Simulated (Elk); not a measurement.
# Th (Im-3m) in Elk: convergence with k mesh

Aim: find how far k mesh must go before the results for Th settle, at LDA. This setting moves, with any that are tied to it; all else stays.

Program: Elk 11.2.3 (patched build). These are calculated values, not measurements. Logs are shortened: lines on timing, memory, paths and dates and some standing lists are left out, and cuts for length are marked.

## Step 1: The structure

Symmetry: Im-3m, No. 229, cubic system. The conventional cell has a = 4.110 Å, b = 4.110 Å, c = 4.110 Å, α = 90.00°, β = 90.00°, γ = 90.00°. Around Th (site symmetry m-3m) lie 8 Th at 3.56 Å.

This isn't the form of Th at room conditions, which is fcc.

## Step 2: With k mesh 2 × 2 × 2

elk.in reads:

```
tasks
  0

xctype
  3

rgkmax
  8.0

gmaxvr
  14.0

lmaxapw
  9

lmaxo
  8

nrmtscf
  1.5

nempty
  8

epspot
  1e-06

epsengy
  1e-05

maxscl
  120

stype
  3

swidth
  0.001837466

tforce
  .true.

sppath
  './'

avec
  -3.88338718611 3.88338718611 3.88338718611
  3.88338718611 -3.88338718611 3.88338718611
  3.88338718611 3.88338718611 -3.88338718611

atoms
  1
  'Th.in'
  1
  0.0000000000 0.0000000000 0.0000000000   0.000 0.000 0.000

ngridk
  2 2 2
```

Th.in reads:

```
 'Th'                                       : spsymb
 'thorium'                                  : spname
  -90.0000                                  : spzn
   422979.5809                              : spmass
  0.210819E-06    3.0000    51.7499    800    : rminsp, rmt, rmaxsp, nrmt
  26                                        : nstsp
   1   0   1   2.00000  T                   : nsp, lsp, ksp, occsp, spcore
   2   0   1   2.00000  T
   2   1   1   2.00000  T
   2   1   2   4.00000  T
   3   0   1   2.00000  T
   3   1   1   2.00000  T
   3   1   2   4.00000  T
   3   2   2   4.00000  T
   3   2   3   6.00000  T
   4   0   1   2.00000  T
   4   1   1   2.00000  T
   4   1   2   4.00000  T
   4   2   2   4.00000  T
   4   2   3   6.00000  T
   4   3   3   6.00000  T
   4   3   4   8.00000  T
   5   0   1   2.00000  T
   5   1   1   2.00000  T
   5   1   2   4.00000  T
   5   2   2   4.00000  F
   5   2   3   6.00000  F
   6   0   1   2.00000  F
   6   1   1   2.00000  F
   6   1   2   4.00000  F
   6   2   2   2.00000  F
   7   0   1   2.00000  F
   1                                        : apword
    0.1500   0  F                           : apwe0, apwdm, apwve
   0                                        : nlx
  7    : nlorb
   0   2                                    : lorbl, lorbord
    0.1500   0  F                           : lorbe0, lorbdm, lorbve
    0.1500   1  F
   1   2                                    : lorbl, lorbord
    0.1500   0  F                           : lorbe0, lorbdm, lorbve
    0.1500   1  F
   2   2                                    : lorbl, lorbord
    0.1500   0  F                           : lorbe0, lorbdm, lorbve
    0.1500   1  F
   2   2                                    : lorbl, lorbord
    0.1500   0  F                           : lorbe0, lorbdm, lorbve
   -3.2122   0  T
   0   2                                    : lorbl, lorbord
    0.1500   0  F                           : lorbe0, lorbdm, lorbve
   -1.6772   0  T
   1   2                                    : lorbl, lorbord
    0.1500   0  F                           : lorbe0, lorbdm, lorbve
   -0.7795   0  T
   3   2
    0.5000   0  F
    0.5000   1  F
```

Potentials or basis: APW+lo.

Launch:

```sh
> OMP_NUM_THREADS=2 elk
```

It took 4.2 s on 2 threads of Arm Neoverse V1, shared host; peak memory 0.08 GiB.

Results:

```yaml
Free_energy: -721732.5995 eV
Band_gap_on_the_k_mesh: none (metal or under the smearing width)
Density_of_states_at_the_Fermi_level: 4.35 states/eV per cell
```

## Step 3: With k mesh 3 × 3 × 3

elk.in, as its differences from that of step 2:

```diff
@@ -57,2 +57,2 @@
 ngridk
-  2 2 2
+  3 3 3
```

Th.in is that of step 2.

Potentials or basis: APW+lo.

Launch:

```sh
> OMP_NUM_THREADS=2 elk
```

Run time: 4.3 s. Hardware: 2 threads of Arm Neoverse V1, shared host; peak memory 0.07 GiB.

Results:

```
Free energy                          : -721730.4383 eV
Band gap on the k mesh               : none (metal or under the smearing width)
Density of states at the Fermi level : 5.84 states/eV per cell
```

## Step 4: With k mesh 4 × 4 × 4

elk.in, as its differences from that of step 3:

```diff
@@ -57,2 +57,2 @@
 ngridk
-  3 3 3
+  4 4 4
```

Th.in is that of step 3.

Launch:

```sh
> OMP_NUM_THREADS=2 elk
```

Run time: 5 s. Hardware: 2 threads of Arm Neoverse V1, shared host; peak memory 0.08 GiB.

Results:

```yaml
Free_energy: -721730.3582 eV
Band_gap_on_the_k_mesh: none (metal or under the smearing width)
Density_of_states_at_the_Fermi_level: 1.88 states/eV per cell
```

## Step 5: With k mesh 6 × 6 × 6

elk.in, as its differences from that of step 4:

```diff
@@ -57,2 +57,2 @@
 ngridk
-  4 4 4
+  6 6 6
```

Th.in is that of step 4.

Launch:

```sh
> OMP_NUM_THREADS=2 elk
```

It took 6.1 s on 2 threads of Arm Neoverse V1, shared host; peak memory 0.07 GiB.

What came out:

```
Free energy                          : -721730.4335 eV
Band gap on the k mesh               : none (metal or under the smearing width)
Density of states at the Fermi level : 2.97 states/eV per cell
```

## Step 6: With k mesh 7 × 7 × 7

elk.in, as its differences from that of step 5:

```diff
@@ -57,2 +57,2 @@
 ngridk
-  6 6 6
+  7 7 7
```

Th.in is that of step 5.

Potentials or basis: APW+lo.

Launch:

```sh
> OMP_NUM_THREADS=2 elk
```

Wall time 6.8 s (2 threads of Arm Neoverse V1, shared host); peak memory 0.07 GiB.

What came out:

| Property | Result |
| --- | --- |
| Free energy | -721730.4600 eV |
| Band gap on the k mesh | none (metal or under the smearing width) |
| Density of states at the Fermi level | 1.58 states/eV per cell |

## Step 7: With k mesh 9 × 9 × 9

elk.in, as its differences from that of step 6:

```diff
@@ -57,2 +57,2 @@
 ngridk
-  7 7 7
+  9 9 9
```

Th.in is that of step 6.

Launch:

```sh
> OMP_NUM_THREADS=2 elk
```

Run time: 9.1 s. Hardware: 2 threads of Arm Neoverse V1, shared host; peak memory 0.07 GiB.

Results:

```
Free energy                          : -721730.4173 eV
Band gap on the k mesh               : none (metal or under the smearing width)
Density of states at the Fermi level : 2.85 states/eV per cell
```

## Step 8: With k mesh 11 × 11 × 11

elk.in, as its differences from that of step 7:

```diff
@@ -57,2 +57,2 @@
 ngridk
-  9 9 9
+  11 11 11
```

Th.in is that of step 7.

Launch:

```sh
> OMP_NUM_THREADS=2 elk
```

It took 12 s on 2 threads of Arm Neoverse V1, shared host; peak memory 0.08 GiB.

The run converged. Its results:

```
Free energy                          : -721730.4439 eV
Band gap on the k mesh               : none (metal or under the smearing width)
Density of states at the Fermi level : 1.54 states/eV per cell
```

## Step 9: With k mesh 13 × 13 × 13

elk.in, as its differences from that of step 8:

```diff
@@ -57,2 +57,2 @@
 ngridk
-  11 11 11
+  13 13 13
```

Th.in is that of step 8.

Potentials or basis: APW+lo.

Launch:

```sh
> OMP_NUM_THREADS=2 elk
```

INFO.OUT:

```text
┌─────────────────────────┐
│ Elk code version 11.2.3 │
└─────────────────────────┘

All units are atomic (Hartree, Bohr, etc.)

┌─────────────────────────────────────────────────┐
│ Ground-state run starting from atomic densities │
└─────────────────────────────────────────────────┘

Lattice vectors :
  -3.883387186       3.883387186       3.883387186
   3.883387186      -3.883387186       3.883387186
   3.883387186       3.883387186      -3.883387186

Reciprocal lattice vectors :
 -0.6341350488E-17  0.8089825977      0.8089825977
  0.8089825977     -0.6341350488E-17  0.8089825977
  0.8089825977      0.8089825977     -0.6341350488E-17

Unit cell volume      :    234.2567270
Brillouin zone volume :    1.058881923

Muffin-tin inner radius fraction :   0.1000000000E-01

Nuclei treated as point charges

Species : 1 (Th)
 parameters loaded from : Th.in
 name : thorium
 nuclear charge    :   -90.00000000
 electronic charge :    90.00000000
 atomic mass :    422979.5809
 muffin-tin radius :    3.000000000
 number of radial points in muffin-tin :   1197
 inner part over the whole radius :   0.9910265301E-02
 number on inner part of muffin-tin    :    870
 approximate nuclear radius :   0.1083425633E-03
 number of mesh points to nuclear radius :    472
 atomic positions (lattice), magnetic fields (Cartesian) :
  1 :   0.00000000  0.00000000  0.00000000    0.00000000  0.00000000  0.00000000

Total number of atoms per unit cell :    1
Total muffin-tin volume :    113.0973355
 ratio of muffin-tin to unit cell volume :   0.4827922638

Spin treatment :
 spin-unpolarised

Number of Bravais lattice symmetries :   48
Number of crystal symmetries         :   48
Crystal has inversion symmetry
Real symmetric eigensolver will be used

k-point grid :     13    13    13
k-point offset :    0.000000000       0.000000000       0.000000000
k-point set is reduced with full crystal symmetry group
Total number of k-points :       84

Muffin-tin radius times maximum |G+k| :    8.000000000
 using average radius
Maximum |G+k| for APW functions       :    2.666666667
Maximum (1/2)|G+k|²                   :    3.555555556
Maximum |G| for potential and density :    14.00000000
Constant for pseudocharge density :   11
 order of it for each species :   18
 order of it for pair densities of each species (exact exchange by exxq0 0: 20) :   13
Radial integration step length :    1

G-vector grid sizes :     30    30    30
Number of G-vectors :    10833

Maximum angular momentum used for
 APW functions            :    9
 outer part of muffin-tin :    8
 inner part of muffin-tin :    2

Total nuclear charge    :   -90.00000000
Total core charge       :    68.00000000
Total valence charge    :    22.00000000
Total excess charge     :    0.000000000
Total electronic charge :    90.00000000

Effective Wigner radius, rₛ :   0.8533364906

Number of empty states         :      8
Total number of valence states :     20
Total number of core states    :     68

Third-order local-orbitals added for an l without core states : T
Total number of local-orbitals :     25

Exchange-correlation functional :      3     0     0
 Perdew-Wang/Ceperley-Alder, Phys. Rev. B 45, 13244 (1992)
 gradient requirement :    0
 local density approximation (LDA)

Smearing type :    3
[... 16 lines left out ...]

Energies :
 Fermi                       :     0.21063981099019
 sum of occupied eigenvalues :     -16698.861079647
 electron kinetic            :      32153.042130182
 core electron kinetic       :      31839.935121302
 Coulomb                     :     -58230.467591421
 Coulomb potential           :     -48251.707426444
 nuclear-nuclear             :     -1897.6855466835
 electron-nuclear            :     -64443.346896576
 Madelung                    :     -34104.613878199
 xc potential                :     -600.19578338558
 exchange                    :     -436.61572795504
 correlation                 :     -9.5311597061276
 electron entropic           :    -0.57684139743835E-03
 total energy                :     -26523.572925741

Density of states at Fermi energy :    52.40685386
 (states/Hartree/unit cell)
[... 6 lines left out ...]
Charges :
 core                        :    68.00000000
 valence                     :    22.00000000
 interstitial                :    2.399236312
 muffin-tins (core leakage)
  species : 1 (Th)
   atom 1                    :    87.60076369     (  0.1273604155E-05)
 total in muffin-tins        :    87.60076369
 total calculated charge     :    90.00002099
 total charge                :    90.00000000
 error                       :   0.2099275166E-04

┌─────────────────┐
│ Loop number : 2 │
└─────────────────┘

Energies :
 Fermi                       :     0.21205736250051
 sum of occupied eigenvalues :     -16698.789279180
 electron kinetic            :      32153.133489902
 core electron kinetic       :      31839.985134281
 Coulomb                     :     -58230.520195637
 Coulomb potential           :     -48251.687607708
 nuclear-nuclear             :     -1897.6855466835
 electron-nuclear            :     -64443.473651333
 Madelung                    :     -34104.676391784
 xc potential                :     -600.23516137472
 exchange                    :     -436.61744203668
 correlation                 :     -9.5311984718176
 electron entropic           :    -0.57735050927511E-03
 total energy                :     -26523.535923594

Density of states at Fermi energy :    52.45495779
 (states/Hartree/unit cell)
[... 6 lines left out ...]
Charges :
 core                        :    68.00000000
 valence                     :    22.00000000
 interstitial                :    2.398553219
 muffin-tins (core leakage)
  species : 1 (Th)
   atom 1                    :    87.60144678     (  0.1272308282E-05)
 total in muffin-tins        :    87.60144678
 total calculated charge     :    90.00002091
 total charge                :    90.00000000
 error                       :   0.2091288030E-04

RMS change in Kohn-Sham potential (target) :   0.4236074722E-01 (  0.1000000000E-05)
Absolute change in total energy (target)   :   0.3700214667E-01 (  0.1000000000E-04)

[... 13 loops left out; their totals and residuals stand in TOTENERGY.OUT and RMSDVS.OUT ...]

┌──────────────────┐
│ Loop number : 16 │
└──────────────────┘

Energies :
 Fermi                       :     0.37370706378798
 sum of occupied eigenvalues :     -16687.042963584
 electron kinetic            :      32156.330293856
 core electron kinetic       :      31841.599423587
 Coulomb                     :     -58233.197666968
 Coulomb potential           :     -48250.746525972
 nuclear-nuclear             :     -1897.6855466835
 electron-nuclear            :     -64449.887791144
 Madelung                    :     -34107.824403982
 xc potential                :     -592.62673146772
 exchange                    :     -436.70303602675
 correlation                 :     -9.5332279164987
 electron entropic           :    -0.60321546810282E-03
 total energy                :     -26523.104240271

Density of states at Fermi energy :    54.80963386
 (states/Hartree/unit cell)
[... 6 lines left out ...]
Charges :
 core                        :    68.00000000
 valence                     :    22.00000000
 interstitial                :    2.361089300
 muffin-tins (core leakage)
  species : 1 (Th)
   atom 1                    :    87.63891070     (  0.1202908095E-05)
 total in muffin-tins        :    87.63891070
 total calculated charge     :    90.00001603
 total charge                :    90.00000000
 error                       :   0.1602930499E-04

RMS change in Kohn-Sham potential (target) :   0.1084580555E-07 (  0.1000000000E-05)
Absolute change in total energy (target)   :   0.3422381269E-05 (  0.1000000000E-04)

Convergence targets achieved

┌──────────────────┐
│ Loop number : 17 │
└──────────────────┘

Energies :
 Fermi                       :     0.37370706458544
 sum of occupied eigenvalues :     -16687.042963518
 electron kinetic            :      32156.330293825
 core electron kinetic       :      31841.599423535
 Coulomb                     :     -58233.197666963
 Coulomb potential           :     -48250.746525953
 nuclear-nuclear             :     -1897.6855466835
 electron-nuclear            :     -64449.887791128
 Madelung                    :     -34107.824403986
 xc potential                :     -592.62673138958
 exchange                    :     -436.70303602626
 correlation                 :     -9.5332279164967
 electron entropic           :    -0.60321546784329E-03
 total energy                :     -26523.104240296

Density of states at Fermi energy :    54.80963386
 (states/Hartree/unit cell)
[... 6 lines left out ...]
Charges :
 core                        :    68.00000000
 valence                     :    22.00000000
 interstitial                :    2.361089299
 muffin-tins (core leakage)
  species : 1 (Th)
   atom 1                    :    87.63891070     (  0.1202906930E-05)
 total in muffin-tins        :    87.63891070
 total calculated charge     :    90.00001603
 total charge                :    90.00000000
 error                       :   0.1602930462E-04

┌──────────────────────────────┐
│ Self-consistent loop stopped │
└──────────────────────────────┘

Wrote STATE.OUT

Forces :
 species :    1 (Th)
  atom :    1
   Hellmann-Feynman          :     0.00000000   -0.00000000   -0.00000000
   IBS                       :     0.00000000    0.00000000    0.00000000
   total force               :     0.00000000    0.00000000    0.00000000
   total magnitude           :     0.00000000
```

Wall time 17 s (2 threads of Arm Neoverse V1, shared host); peak memory 0.08 GiB.

Results:

```
Free energy                          : -721730.4339 eV
Band gap on the k mesh               : none (metal or under the smearing width)
Density of states at the Fermi level : 2.01 states/eV per cell
```

## Step 10: Result

```tsv
k mesh	energy less the tightest run, at zero smearing (meV/atom)	SCF cycles	CPU time (s)	peak memory (GiB)
2 × 2 × 2	-2154.54	17	5.8	0.08
3 × 3 × 3	7.75	17	6.1	0.07
4 × 4 × 4	74.35	17	7.2	0.08
6 × 6 × 6	3.01	17	9.5	0.07
7 × 7 × 7	-27.53	17	11	0.07
9 × 9 × 9	19.46	17	15	0.07
11 × 11 × 11	-11.78	17	22	0.08
13 × 13 × 13	0.00	17	31	0.08
```

Not settled before the last step: the energy (to 1 meV/atom). Meshes of other sizes hit other points, so gaps and Fermi surfaces needn't settle smoothly. The tightest run that finished is the yardstick and may itself not be fully converged.

Caveats: spin-orbit coupling is left out, which moves the levels of the heavy elements.
